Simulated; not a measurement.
Ge and its substituted relatives

These are results of DFT PBE, scalar-relativistic, plane waves, PAW, not measurements. (420 eV cutoff, 12×12×6 k-mesh, Gaussian smearing of 0.10 eV, no spin polarisation)

Starting point, cell and atoms relaxed:

```cif
data_structure
_symmetry_space_group_name_H-M 'P6_3/mmc'
_symmetry_Int_Tables_number 194
_cell_length_a 4.0582
_cell_length_b 4.0582
_cell_length_c 6.6925
_cell_angle_alpha 90.000
_cell_angle_beta 90.000
_cell_angle_gamma 120.000
_cell_volume 95.45
loop_
_atom_site_label
_atom_site_type_symbol
_atom_site_symmetry_multiplicity
_atom_site_Wyckoff_symbol
_atom_site_fract_x
_atom_site_fract_y
_atom_site_fract_z
_atom_site_occupancy
Ge1 Ge 4 f 0.66667 0.33333 0.06279 1
```

Each substitution replaces an element on all its sites; cell and atoms are then relaxed within the symmetry of the start. The crystals needn't be the stable forms of their compositions. Lengths are those of the primitive cell. Mesh and smearing follow each crystal's size and gap, and all runs are without spin polarisation.

Spin-orbit coupling is left out, which matters for the bands and energies of heavy elements.

Q: Give the relaxed structure after Ge→As.

A:
```cif
data_structure
_symmetry_space_group_name_H-M 'P6_3/mmc'
_symmetry_Int_Tables_number 194
_cell_length_a 4.6157
_cell_length_b 4.6157
_cell_length_c 5.8408
_cell_angle_alpha 90.000
_cell_angle_beta 90.000
_cell_angle_gamma 120.000
_cell_volume 107.76
loop_
_atom_site_label
_atom_site_type_symbol
_atom_site_symmetry_multiplicity
_atom_site_Wyckoff_symbol
_atom_site_fract_x
_atom_site_fract_y
_atom_site_fract_z
_atom_site_occupancy
As1 As 4 f 0.66667 0.33333 0.03696 1
```
It takes space group P6_3/mmc (No. 194, hexagonal). The conventional cell has a = 4.616 Å, b = 4.616 Å, c = 5.841 Å, α = 90.00°, β = 90.00°, γ = 120.00°. As (site symmetry 3m) has 4 As at 2.49 to 2.70 Å as nearest neighbours.

Q: Give the relaxed structure after Ge→Zr.

A:
```cif
data_structure
_symmetry_space_group_name_H-M 'P6/mmm'
_symmetry_Int_Tables_number 191
_cell_length_a 5.1672
_cell_length_b 5.1672
_cell_length_c 2.7456
_cell_angle_alpha 90.000
_cell_angle_beta 90.000
_cell_angle_gamma 120.000
_cell_volume 63.49
loop_
_atom_site_label
_atom_site_type_symbol
_atom_site_symmetry_multiplicity
_atom_site_Wyckoff_symbol
_atom_site_fract_x
_atom_site_fract_y
_atom_site_fract_z
_atom_site_occupancy
Zr1 Zr 2 c 0.66667 0.33333 0.00000 1
```
Symmetry: P6/mmm, No. 191, hexagonal system. Conventional cell: a = 5.167 Å, b = 5.167 Å, c = 2.746 Å, α = 90.00°, β = 90.00°, γ = 120.00°. Zr (site symmetry -6m2) has 5 Zr at 2.75 to 2.98 Å as nearest neighbours.

Run times: 5 of the runs behind this (PBE cell relaxation; inputs of 4 atoms) needed 22 to 56 s of wall time each (median 48 s), on one thread of Arm Neoverse V2. Launch command: `dft run input.yaml --threads 1 --pin off --max-ram 2560MiB --backend cpu --events-out ev --progress --plain --runs-dir out`. The hosts were shared, so the times are rough. The program was a development build.
